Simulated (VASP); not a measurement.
The system is SrHfO3.

```xyz
5
Lattice="4.1138 0.0000 0.0000 0.0000 4.1138 0.0000 0.0000 0.0000 4.1138" Properties=species:S:1:pos:R:3 pbc="T T T"
Sr    2.0569    2.0569    2.0569
Hf    0.0000    0.0000    0.0000
O     2.0569    0.0000    0.0000
O     0.0000    2.0569    0.0000
O     0.0000    0.0000    2.0569
```

* Program: VASP 6.6.1
* Task: relaxation of cell and atoms
* Functional: PBE
* Potentials or basis: VASP PAW PBE potentials, release 64 (Sr_sv, Hf_pv, O)
* Cutoff: 600 eV
* k mesh: 6 × 6 × 6
* Occupations: gaussian, width 0.02 eV
* Spin: no spin polarisation

At the start: pressure 2.9 GPa; volume 13.92 Å³/atom.

Question: Where does the relaxation end?

Answer: Over 3 steps the energy falls by 2.1 meV/atom and the volume is 14.16 Å³/atom (+1.7 %); space group Pm-3m (No. 221, to 0.05 Å).

The path:
| step | energy change (eV) | largest force (eV/Å) | pressure (GPa) | volume (Å³) |
| --- | --- | --- | --- | --- |
| 1 | 0.0000 | 0.0000 | 2.86 | 69.62 |
| 2 | 0.0020 | 0.0000 | -2.92 | 72.16 |
| 3 | -0.0105 | 0.0000 | 0.00 | 70.82 |

Final structure:
```xyz
5
Lattice="4.1373 0.0000 0.0000 0.0000 4.1373 0.0000 0.0000 0.0000 4.1373" Properties=species:S:1:pos:R:3 pbc="T T T"
Sr    2.0686    2.0686    2.0686
Hf    0.0000    0.0000    0.0000
O     2.0686    0.0000    0.0000
O     0.0000    2.0686    0.0000
O     0.0000    0.0000    2.0686
```

Run time: the PBE cell relaxation behind this (5 atoms in its input) took 62 s (wall time) on one MPI rank of Intel Xeon Platinum 8488C (Sapphire Rapids). The command was `mpirun -np 1 vasp_std > vasp.out`. The host was shared with other jobs.
